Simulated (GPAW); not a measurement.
# AlGaP2 (P-4m2) in GPAW: equation of state

How stiff is AlGaP2 in PBE, and what volume does it want? The cell is scaled to several volumes.

Everything below comes from runs of GPAW 26.7.0. Logs are shortened: lines on timing, memory, paths and dates and some standing lists are left out, and cuts for length are marked. The log counts tension as positive stress, the text compression.

**1. The structure**

Symmetry: P-4m2, No. 115, tetragonal system. Conventional cell: a = 3.865 Å, b = 3.865 Å, c = 5.456 Å, α = 90.00°, β = 90.00°, γ = 90.00°. Ga (site symmetry -4m2) is surrounded by 4 P at 2.37 Å. P (site symmetry 2mm) is surrounded by 2 Al at 2.36 Å and 2 Ga at 2.37 Å. Al (site symmetry -4m2) is surrounded by 4 P at 2.36 Å.

The cell comes from a database or a generator and needn't be the stable form of this composition.

**2. Equation of state, PBE**

File run.py:

```python
from ase import Atoms
from ase.eos import EquationOfState
from ase.io import Trajectory
from ase.units import GPa
from gpaw import GPAW, PW

atoms = Atoms(['Ga', 'P', 'P', 'Al'],
              cell=[[3.86549234, 0.0, 0.0],
                    [0.0, 3.86549234, 0.0],
                    [0.0, 0.0, 5.45560781]],
              scaled_positions=[[0.0, 0.0, 0.0],
                                [0.5, 0.0, 0.7496088],
                                [0.0, 0.5, 0.2503912],
                                [0.5, 0.5, 0.5]],
              pbc=True)

traj = Trajectory('eos.traj', 'w')
volumes, energies = [], []
for x in [0.94, 0.96, 0.98, 1.0, 1.02, 1.04, 1.06]:
    a = atoms.copy()
    a.set_cell(atoms.cell * x**(1 / 3), scale_atoms=True)
    calc = GPAW(mode=PW(600),
                xc='PBE',
                kpts={'size': (7, 7, 5), 'gamma': True},
                occupations={'name': 'fermi-dirac', 'width': 0.05},
                nbands=18,
                convergence={'density': 1e-05, 'energy': 1e-05},
                maxiter=150,
                txt=f'eos-{x:.2f}.txt')
    a.calc = calc
    energies.append(a.get_potential_energy(force_consistent=True))
    volumes.append(a.get_volume())
    p = -a.get_stress()[:3].mean() / GPa
    calc.write(f'eos-{x:.2f}.gpw')
    traj.write(a)
    print(f'{x:.2f} {volumes[-1]:10.4f} A^3 {energies[-1]:14.6f} eV {p:9.3f} GPa', flush=True)

v0, e0, B = EquationOfState(volumes, energies, eos='birchmurnaghan').fit()
print(f'V0 = {v0:.4f} A^3, E0 = {e0:.6f} eV, B0 = {B / GPa:.2f} GPa')
```

Potentials or basis: GPAW PAW data sets (gpaw-data 1.2.1), pw.

Launch:

```
> OMP_NUM_THREADS=1 python run.py
```

The log of the run:

```text
__  _  _
 | _ |_)|_||  |
 |__||  | ||/\| - 26.7.0

Input parameters:
  mode=PW(ecut=600.0),
  convergence={'density': 1e-05, 'energy': 1e-05},
  kpts=MonkhorstPack(size=(7, 7, 5), gamma=True),
  maxiter=150,
  nbands=18,
  occupations=Occupations(name='fermi-dirac', width=0.05),
  xc=XC(name='PBE')

Diagonalizing LCAO Hamiltonian
Converting LCAO to pw mode
   .--------.
  /|        |
 * |        |
 | |        |
 | | P      |
 | |  Al    |
 |P|        |
 | .--------.
 |/        /
 Ga-------*

Atoms  # Å, Bohr magnetons
|   | symbol |        x |        y |        z |    initial magnetic moments |
|---|--------|----------|----------|----------|-----------------------------|
| 0 |     Ga | 0.000000 | 0.000000 | 0.000000 | ( 0.0000,  0.0000,  0.0000) |
| 1 |      P | 1.893291 | 0.000000 | 4.006088 | ( 0.0000,  0.0000,  0.0000) |
| 2 |      P | 0.000000 | 1.893291 | 1.338150 | ( 0.0000,  0.0000,  0.0000) |
| 3 |     Al | 1.893291 | 1.893291 | 2.672119 | ( 0.0000,  0.0000,  0.0000) |

Unit cell  # Å
| periodic |        x |        y |        z |  lengths |    angles |
|----------|----------|----------|----------|----------|-----------|
|      yes | 3.786583 | 0.000000 | 0.000000 | 3.786583 | 90.000000 |
|      yes | 0.000000 | 3.786583 | 0.000000 | 3.786583 | 90.000000 |
|      yes | 0.000000 | 0.000000 | 5.344238 | 5.344238 | 90.000000 |

Number of symmetries: 8
Symmetry operations  # r_c * U_cc + t_c -> r_c
|   | kind |            matrix            |
|---|------|------------------------------|
| 0 |  E   |  1, 0, 0,  0, 1, 0,  0, 0, 1 |
| 1 |  σ   |  1, 0, 0,  0,-1, 0,  0, 0, 1 |
| 2 |  C2  |  0, 1, 0,  1, 0, 0,  0, 0,-1 |
| 3 |  S4  |  0, 1, 0, -1, 0, 0,  0, 0,-1 |
| 4 |  S4  |  0,-1, 0,  1, 0, 0,  0, 0,-1 |
| 5 |  C2  |  0,-1, 0, -1, 0, 0,  0, 0,-1 |
| 6 |  σ   | -1, 0, 0,  0, 1, 0,  0, 0, 1 |
| 7 |  C2  | -1, 0, 0,  0,-1, 0,  0, 0, 1 |

BZ-sampling:
  Number of BZ points: 245
  Number of IBZ points: 30

  Monkhorst-Pack size: [7, 7, 5]
  Monkhorst-Pack shift: [0, 0, 0]

K-points  # in reciprocal-cell coordinates
|     |                                coordinates |     weight |
|-----|--------------------------------------------|------------|
|   0 | (  0.00000000,   0.00000000,   0.00000000) | 0.00408163 |
|   1 | (  0.00000000,   0.00000000,   0.20000000) | 0.00816327 |
|   2 | (  0.00000000,   0.00000000,   0.40000000) | 0.00816327 |
|   3 | (  0.14285714,   0.00000000,   0.00000000) | 0.01632653 |
|   4 | (  0.14285714,   0.00000000,   0.20000000) | 0.03265306 |
|   5 | (  0.14285714,   0.00000000,   0.40000000) | 0.03265306 |
|   6 | (  0.14285714,   0.14285714,   0.00000000) | 0.01632653 |
|   7 | (  0.14285714,   0.14285714,   0.20000000) | 0.03265306 |
|   8 | (  0.14285714,   0.14285714,   0.40000000) | 0.03265306 |
|   9 | (  0.28571429,   0.00000000,   0.00000000) | 0.01632653 |
| ... |                                            |            |
|  29 | (  0.42857143,   0.42857143,   0.40000000) | 0.03265306 |

Plane wave coefficients: 2583
Cutoff: 600.0 eV

Spin-components: 1 (collinear spins)
Bands:           18
Projectors:      20
Spin-degeneracy: 2
Datatype:        complex128

Parallelization:
  kpt:    1
  domain: 1
  band:   1

Density:
  Valence electrons: 16.0
  Components: 1
  Grid points: [24 24 32]
  Charge: 0.0  # |e|

Potential:
  Grid points: [24 24 32]

species:
  Ga:
    name:    Gallium
    Z:       31.0
    valence: 3
    core:    28
    charge:  0.0  # [|e|]
    compensation charges:
      type: gauss
      rc: 0.37  # [Å]
      lmax: 2
    cutoffs:
      filter: 2.06  # [Å]
      core: 4.17  # [Å]
    projectors
    | kind |    occ | energy [eV] | rcut [Å] |
    |------|--------|-------------|----------|
    |   4s |  2.000 |      -8.945 |    1.164 |
    |   4p |  1.000 |      -2.580 |    1.164 |
    |    s |        |      18.266 |    1.164 |
    |    p |        |      24.631 |    1.164 |
    |    d |        |       0.000 |    1.164 |

    Using partial waves for Ga as LCAO basis

  P:
    name:    Phosphorus
    Z:       15.0
    valence: 5
    core:    10
    charge:  0.0  # [|e|]
    compensation charges:
      type: gauss
      rc: 0.30  # [Å]
      lmax: 2
    cutoffs:
      filter: 1.69  # [Å]
      core: 1.81  # [Å]
    projectors
    | kind |    occ | energy [eV] | rcut [Å] |
    |------|--------|-------------|----------|
    |   3s |  2.000 |     -13.968 |    0.953 |
    |   3p |  3.000 |      -5.506 |    0.953 |
    |    s |        |      13.244 |    0.953 |
    |    p |        |      21.705 |    0.953 |
    |    d |        |       0.000 |    0.953 |

    Using partial waves for P as LCAO basis

  Al:
    name:    Aluminium
    Z:       13.0
    valence: 3
    core:    10
    charge:  0.0  # [|e|]
    compensation charges:
      type: gauss
      rc: 0.34  # [Å]
      lmax: 2
    cutoffs:
      filter: 1.91  # [Å]
      core: 2.36  # [Å]
    projectors
    | kind |    occ | energy [eV] | rcut [Å] |
    |------|--------|-------------|----------|
    |   3s |  2.000 |      -7.753 |    1.085 |
    |   3p |  1.000 |      -2.712 |    1.085 |
    |    s |        |      19.459 |    1.085 |
    |    p |        |      24.499 |    1.085 |
    |    d |        |       0.000 |    1.085 |

    Using partial waves for Al as LCAO basis

Reference energy: -78093.922111  # eV

eigensolver:
  PPCG
  Converge bands: occupied
  niter=2

density mixing:
  MSR1-Mixer
  Pratt-step length: 0.05
  Maximum mixing coefficient: 0.75
  Old densities: 10
  SVD Regularization: 0.005
  Good broyden scale: 1.0
  Trust region scale: 1.0
  Backstep threshold: 4.0
  History deletion threshold: 6.0
  Fourier metric: weight=20.0, sigma=0.015

occupation numbers:
  Fermi-Dirac:
    width: 0.0500  # eV

poisson solver:
  ecut: 4800.0  # eV

xc functional:
  name: PBE with 2 nearest neighbor stencil

convergence criteria:
- Maximum integral of absolute [dens]ity change: 1e-05 electrons / valence electron
- Maximum [total energy] change in last 3 cyles: 1e-05 eV / valence electron
- Maximum integral of absolute [eigenst]ate change: 4e-08 eV^2 / valence electron
maximum number of iterations: 150

SCF iterations
|iter     | |      energy | eigst |  dens |
|---------|-|-------------|-------|-------|
|iter:   1| |  -19.649139 | -0.19 |       |
|iter:   2| |  -19.560963 | -2.19 | -0.80 |
|iter:   3| |  -19.172312 | -1.65 | -0.83 |
|iter:   4| |  -19.174271 | -3.05 | -1.48 |
|iter:   5| |  -19.173829 | -3.82 | -1.97 |
|iter:   6| |  -19.173621 | -4.80 | -2.44 |
|iter:   7| |  -19.173654 | -6.11 | -2.95 |
|iter:   8| |  -19.173655c| -7.70c| -3.87 |
|iter:   9| |  -19.173655c| -7.53c| -4.35 |
|iter:  10| |  -19.173655c| -8.67c| -5.33c|

Converged in 10 steps
Energy contributions relative to reference atoms: (reference = -78093.922111)

Energy contributions:
  Kinetic:          52.775793
  Coulomb:         -45.463596
  Zero:             -0.009594
  External:          0.000000
  Xc:              -26.476257
  Entropy:          -0.000000
  Spinorbit:         0.000000
  ----------------------------
  Free energy:     -19.173655
  Extrapolated:    -19.173655

dipole moment: (-19.866012, -19.866012, -13.606697)  # |e|*Ang

Fermi level: 5.929
Eigenvalues  # (at kpt = [0.000, 0.000, 0.000])
| band index |      eig [eV] | occ [0-2] |
|------------|---------------|-----------|
|          0 |        -7.217 |     2.000 |
|          1 |        -4.396 |     2.000 |
|          2 |        -1.060 |     2.000 |
|          3 |         2.617 |     2.000 |
|          4 |         2.617 |     2.000 |
|          5 |         5.114 |     2.000 |
[... 8 lines left out ...]
|         14 |        14.376 |     0.000 |
|         15 |        14.509 |     0.000 |
|        ... |               |           |
|         17 |        16.566 |     0.000 |

Gap: 1.537 eV
Transition (v -> c):
  (s=0, k=0, n=7, [0.00, 0.00, 0.00]) -> (s=0, k=27, n=8, [0.43, 0.43, 0.00])
Direct/indirect transitions are different
Direct gap: 1.575 eV
Transition at: (s=0, k=0, n=7, [0.00, 0.00, 0.00])

Stress tensor  # eV/Ang^3
|         x |         y |         z |
|-----------|-----------|-----------|
| -0.061001 |  0.000000 |  0.000000 |
|  0.000000 | -0.061001 |  0.000000 |
|  0.000000 |  0.000000 | -0.061114 |

# Writing to eos-0.94.gpw (mode='')
```

It took 2.5 min on 1 thread of Arm Neoverse V2, shared host; peak memory 0.29 GiB.

What came out:

```
Equilibrium volume                        : 21.12 Å³/atom
Bulk modulus at fixed shape and positions : 81 GPa
Pressure derivative of the bulk modulus   : 4.3
```

Energy against volume, from the lowest point:
```
volume (Å³/atom)  energy (meV/atom)
          19.157              55.01
          19.564              33.26
          19.972              17.45
          20.379               6.97
          20.787               1.32
          21.195               0.00
          21.602               2.59
```

Caveat: the data sets keep Ga 3d, Li 1s and Be 1s frozen, and some such compounds lay over 1.5 % in volume off other programs; the cell was scaled at fixed shape and fractional positions, which overstates the stiffness of a crystal with free parameters, most of all of layers and chains.
